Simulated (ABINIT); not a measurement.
# Cu3Pd (P4/mmm) in ABINIT: equation of state

Aim: energy against volume of Cu3Pd in PBEsol, for its equilibrium volume and stiffness.

Program: ABINIT 10.8.3 (patched build). These are calculated values, not measurements. Logs are shortened: lines on timing, memory, paths and dates and some standing lists are left out, and cuts for length are marked. The log counts tension as positive stress, the text compression.

## (1) The structure

It takes space group P4/mmm (No. 123, tetragonal). Conventional cell: a = 3.697 Å, b = 3.697 Å, c = 3.659 Å, α = 90.00°, β = 90.00°, γ = 90.00°. Around Pd (site symmetry 4/mmm) lie 12 Cu at 2.60 to 2.61 Å. Around Cu (site symmetry 4/mmm) lie 8 Cu at 2.60 Å and 4 Pd at 2.61 Å. Cu (site symmetry mmm) is surrounded by 4 Pd at 2.60 Å and 8 Cu at 2.60 to 2.61 Å.

## (2) Equation of state, PBEsol

Contents of run.abi:

```
# Datasets: one volume each
ndtset 7
scalecart1 3*0.9795861087
scalecart2 3*0.9864848297
scalecart3 3*0.9932883884
scalecart4 3*1.0000000000
scalecart5 3*1.0066227096
scalecart6 3*1.0131594038
scalecart7 3*1.0196128224

# Pseudopotentials
pp_dirpath "./"
pseudos "Pd.upf, Cu.upf"

# Structure
acell 6.9863174827 6.9863174827 6.91450789
rprim
     1.0000000000     0.0000000000     0.0000000000
     0.0000000000     1.0000000000     0.0000000000
     0.0000000000     0.0000000000     1.0000000000
ntypat 2
znucl 46 29
natom 4
typat 1 2 2 2
xred
     0.0000000000     0.0000000000     0.0000000000
     0.5000000000     0.5000000000     0.0000000000
     0.5000000000     0.0000000000     0.5000000000
     0.0000000000     0.5000000000     0.5000000000

# Plane-wave basis
ecut 46.0

# k points
kptopt 1
ngkpt 7 7 7
nshiftk 1
shiftk 0.0 0.0 0.0

# Exchange and correlation
ixc -116133

# Bands and occupations
nband 45
occopt 3
tsmear 0.05 eV

# SCF cycle
nstep 100
tolvrs 1.0e-10

# Output
iomode 3
prtwf 0
prtden 0
prteig 0
prtebands 0
enunit 2
```

Potentials or basis: PseudoDojo NC SR PBEsol v0.4.1 standard.

The run is started by

```bash
$ mpirun --bind-to none -np 4 abinit run.abi > log 2>&1
```

run.abo:

```text
.Version 10.8.3 of ABINIT
 DATASET    1 : space group P4/m m m (#123); Bravais tP (primitive tetrag.)
================================================================================
 Values of the parameters that define the memory need for DATASET  1.
     intxc =       0    ionmov =       0      iscf =       7    lmnmax =       6
     lnmax =       6     mgfft =      45  mpssoang =       3    mqgrid =    3001
     natom =       4  nloc_mem =       1    nspden =       1   nspinor =       1
    nsppol =       1      nsym =      16    n1xccc =    2501    ntypat =       2
    occopt =       3   xclevel =       2
       mpw =        4765          nfft =       91125          nkpt =          40
================================================================================
================================================================================
[... 61 lines left out ...]
 DATASET    7 : space group P4/m m m (#123); Bravais tP (primitive tetrag.)
================================================================================
 Values of the parameters that define the memory need for DATASET  7.
     intxc =       0    ionmov =       0      iscf =       7    lmnmax =       6
     lnmax =       6     mgfft =      45  mpssoang =       3    mqgrid =    3001
     natom =       4  nloc_mem =       1    nspden =       1   nspinor =       1
    nsppol =       1      nsym =      16    n1xccc =    2501    ntypat =       2
    occopt =       3   xclevel =       2
       mpw =        5356          nfft =       91125          nkpt =          40
================================================================================
================================================================================

--------------------------------------------------------------------------------
------------- Echo of variables that govern the present computation ------------
--------------------------------------------------------------------------------
 -outvars: echo values of preprocessed input variables --------
            acell      6.9863174827E+00  6.9863174827E+00  6.9145078900E+00 Bohr
              amu      1.06420000E+02  6.35460000E+01
             ecut      4.60000000E+01 Hartree
           enunit           2
              ixc     -116133
           jdtset        1    2    3    4    5    6    7
         kptrlatt        7    0    0      0    7    0      0    0    7
          kptrlen1     4.74134911E+01
          kptrlen2     4.77474000E+01
          kptrlen3     4.80767028E+01
          kptrlen4     4.84015552E+01
          kptrlen5     4.87221047E+01
          kptrlen6     4.90384908E+01
          kptrlen7     4.93508463E+01
            natom           4
            nband          45
           ndtset           7
            ngfft          45      45      45
             nkpt          40
            nstep         100
             nsym          16
           ntypat           2
           occopt           3
           prtden           0
        prtebands           0
           prteig           0
            prtwf           0
            rprim1     9.7958610870E-01  0.0000000000E+00  0.0000000000E+00
                       0.0000000000E+00  9.7958610870E-01  0.0000000000E+00
                       0.0000000000E+00  0.0000000000E+00  9.7958610870E-01
            rprim2     9.8648482970E-01  0.0000000000E+00  0.0000000000E+00
                       0.0000000000E+00  9.8648482970E-01  0.0000000000E+00
                       0.0000000000E+00  0.0000000000E+00  9.8648482970E-01
            rprim3     9.9328838840E-01  0.0000000000E+00  0.0000000000E+00
                       0.0000000000E+00  9.9328838840E-01  0.0000000000E+00
                       0.0000000000E+00  0.0000000000E+00  9.9328838840E-01
            rprim4     1.0000000000E+00  0.0000000000E+00  0.0000000000E+00
                       0.0000000000E+00  1.0000000000E+00  0.0000000000E+00
                       0.0000000000E+00  0.0000000000E+00  1.0000000000E+00
            rprim5     1.0066227096E+00  0.0000000000E+00  0.0000000000E+00
                       0.0000000000E+00  1.0066227096E+00  0.0000000000E+00
                       0.0000000000E+00  0.0000000000E+00  1.0066227096E+00
            rprim6     1.0131594038E+00  0.0000000000E+00  0.0000000000E+00
                       0.0000000000E+00  1.0131594038E+00  0.0000000000E+00
                       0.0000000000E+00  0.0000000000E+00  1.0131594038E+00
            rprim7     1.0196128224E+00  0.0000000000E+00  0.0000000000E+00
                       0.0000000000E+00  1.0196128224E+00  0.0000000000E+00
                       0.0000000000E+00  0.0000000000E+00  1.0196128224E+00
          spgroup         123
           tolvrs      1.00000000E-10
           tsmear      1.83746611E-03 Hartree
            typat      1  2  2  2
           xangst1     0.0000000000E+00  0.0000000000E+00  0.0000000000E+00
                       1.8107649207E+00  1.8107649207E+00  0.0000000000E+00
                       1.8107649207E+00  0.0000000000E+00  1.7921527846E+00
                       0.0000000000E+00  1.8107649207E+00  1.7921527846E+00
           xangst2     0.0000000000E+00  0.0000000000E+00  0.0000000000E+00
                       1.8235172065E+00  1.8235172065E+00  0.0000000000E+00
                       1.8235172065E+00  0.0000000000E+00  1.8047739947E+00
                       0.0000000000E+00  1.8235172065E+00  1.8047739947E+00
           xangst3     0.0000000000E+00  0.0000000000E+00  0.0000000000E+00
                       1.8360935847E+00  1.8360935847E+00  0.0000000000E+00
                       1.8360935847E+00  0.0000000000E+00  1.8172211053E+00
                       0.0000000000E+00  1.8360935847E+00  1.8172211053E+00
           xangst4     0.0000000000E+00  0.0000000000E+00  0.0000000000E+00
                       1.8484999987E+00  1.8484999987E+00  0.0000000000E+00
                       1.8484999987E+00  0.0000000000E+00  1.8294999988E+00
                       0.0000000000E+00  1.8484999987E+00  1.8294999988E+00
           xangst5     0.0000000000E+00  0.0000000000E+00  0.0000000000E+00
[... 24 lines left out ...]
                       3.4931587413E+00  3.4931587413E+00  0.0000000000E+00
                       3.4931587413E+00  0.0000000000E+00  3.4572539450E+00
                       0.0000000000E+00  3.4931587413E+00  3.4572539450E+00
            xcart5     0.0000000000E+00  0.0000000000E+00  0.0000000000E+00
                       3.5162929173E+00  3.5162929173E+00  0.0000000000E+00
                       3.5162929173E+00  0.0000000000E+00  3.4801503339E+00
                       0.0000000000E+00  3.5162929173E+00  3.4801503339E+00
            xcart6     0.0000000000E+00  0.0000000000E+00  0.0000000000E+00
                       3.5391266278E+00  3.5391266278E+00  0.0000000000E+00
                       3.5391266278E+00  0.0000000000E+00  3.5027493457E+00
                       0.0000000000E+00  3.5391266278E+00  3.5027493457E+00
            xcart7     0.0000000000E+00  0.0000000000E+00  0.0000000000E+00
                       3.5616694434E+00  3.5616694434E+00  0.0000000000E+00
                       3.5616694434E+00  0.0000000000E+00  3.5250604526E+00
                       0.0000000000E+00  3.5616694434E+00  3.5250604526E+00
             xred      0.0000000000E+00  0.0000000000E+00  0.0000000000E+00
                       5.0000000000E-01  5.0000000000E-01  0.0000000000E+00
                       5.0000000000E-01  0.0000000000E+00  5.0000000000E-01
                       0.0000000000E+00  5.0000000000E-01  5.0000000000E-01
            znucl       46.00000   29.00000

================================================================================

 chkinp: Checking input parameters for consistency, jdtset=   1.

 chkinp: Checking input parameters for consistency, jdtset=   2.
[... 29 lines left out ...]
 getcut: wavevector=  0.0000  0.0000  0.0000  ngfft=  45  45  45
         ecut(hartree)=     46.000   => boxcut(ratio)=   2.10580

--- Pseudopotential description ------------------------------------------------
- pspini: atom type   1  psp file is ./Pd.upf
12 -116133 2 -1 1238                          pspcod,pspxc,lmax,lloc,mmax
     nproj     2     2     2

- pspini: atom type   2  psp file is ./Cu.upf
12 -116133 2 -1 1492                          pspcod,pspxc,lmax,lloc,mmax
     nproj     2     2     2

   6.83079648E+03                                ecore*ucvol(ha*bohr**3)
--------------------------------------------------------------------------------

================================================================================

--- !BeginCycle
iteration_state: {dtset: 1, }
solver: {iscf: 7, nstep: 100, nline: 4, wfoptalg: 0, }
tolerances: {tolvrs: 1.00E-10, }
...
[... 1258 lines left out ...]
-Cartesian components of stress tensor (GPa)         [Pressure= -1.2066E+01 GPa]
- sigma(1 1)=  1.21984247E+01  sigma(3 2)=  0.00000000E+00
- sigma(2 2)=  1.21984247E+01  sigma(3 1)=  0.00000000E+00
- sigma(3 3)=  1.18001583E+01  sigma(2 1)=  0.00000000E+00

== END DATASET(S) ==============================================================
================================================================================

 -outvars: echo values of variables after computation  --------
            acell      6.9863174827E+00  6.9863174827E+00  6.9145078900E+00 Bohr
           etotal1    -7.0324964995E+02
           etotal2    -7.0325083199E+02
           etotal3    -7.0325108161E+02
           etotal4    -7.0325050820E+02
           etotal5    -7.0324920930E+02
           etotal6    -7.0324727110E+02
           etotal7    -7.0324477089E+02
            fcart1    -0.0000000000E+00 -0.0000000000E+00 -0.0000000000E+00
                      -0.0000000000E+00 -0.0000000000E+00 -0.0000000000E+00
                      -0.0000000000E+00 -0.0000000000E+00 -0.0000000000E+00
                      -0.0000000000E+00 -0.0000000000E+00 -0.0000000000E+00
            fcart2    -0.0000000000E+00 -0.0000000000E+00 -0.0000000000E+00
                      -0.0000000000E+00 -0.0000000000E+00 -0.0000000000E+00
                      -0.0000000000E+00 -0.0000000000E+00 -0.0000000000E+00
                      -0.0000000000E+00 -0.0000000000E+00 -0.0000000000E+00
            fcart3    -0.0000000000E+00 -0.0000000000E+00 -0.0000000000E+00
                      -0.0000000000E+00 -0.0000000000E+00 -0.0000000000E+00
[... 66 lines left out ...]
                       1.8484999987E+00  1.8484999987E+00  0.0000000000E+00
                       1.8484999987E+00  0.0000000000E+00  1.8294999988E+00
                       0.0000000000E+00  1.8484999987E+00  1.8294999988E+00
           xangst5     0.0000000000E+00  0.0000000000E+00  0.0000000000E+00
                       1.8607420774E+00  1.8607420774E+00  0.0000000000E+00
                       1.8607420774E+00  0.0000000000E+00  1.8416162460E+00
                       0.0000000000E+00  1.8607420774E+00  1.8416162460E+00
           xangst6     0.0000000000E+00  0.0000000000E+00  0.0000000000E+00
                       1.8728251566E+00  1.8728251566E+00  0.0000000000E+00
                       1.8728251566E+00  0.0000000000E+00  1.8535751280E+00
                       0.0000000000E+00  1.8728251566E+00  1.8535751280E+00
           xangst7     0.0000000000E+00  0.0000000000E+00  0.0000000000E+00
                       1.8847543009E+00  1.8847543009E+00  0.0000000000E+00
                       1.8847543009E+00  0.0000000000E+00  1.8653816573E+00
                       0.0000000000E+00  1.8847543009E+00  1.8653816573E+00
             xred      0.0000000000E+00  0.0000000000E+00  0.0000000000E+00
                       5.0000000000E-01  5.0000000000E-01  0.0000000000E+00
                       5.0000000000E-01  0.0000000000E+00  5.0000000000E-01
                       0.0000000000E+00  5.0000000000E-01  5.0000000000E-01
 Calculation completed.
```

Run time: 14 min. Hardware: 4 MPI ranks of Arm Neoverse V1, shared host; peak memory 0.6 GiB.

What came out:

```yaml
Equilibrium_volume: 12.20 Å³/atom
Bulk_modulus_at_fixed_shape_and_positions: 180 GPa
Pressure_derivative_of_the_bulk_modulus: 5.1
```

Energy against volume, from the lowest point:
| volume (Å³/atom) | energy (meV/atom) |
| --- | --- |
| 11.752 | 9.74 |
| 12.003 | 1.70 |
| 12.253 | 0.00 |
| 12.503 | 3.90 |
| 12.753 | 12.74 |
| 13.003 | 25.92 |
| 13.253 | 42.93 |

Caveat: pressures at fixed basis lie under the slope of the energies; the cell was scaled at fixed shape and fractional positions, which overstates the stiffness of a crystal with free parameters, most of all of layers and chains.
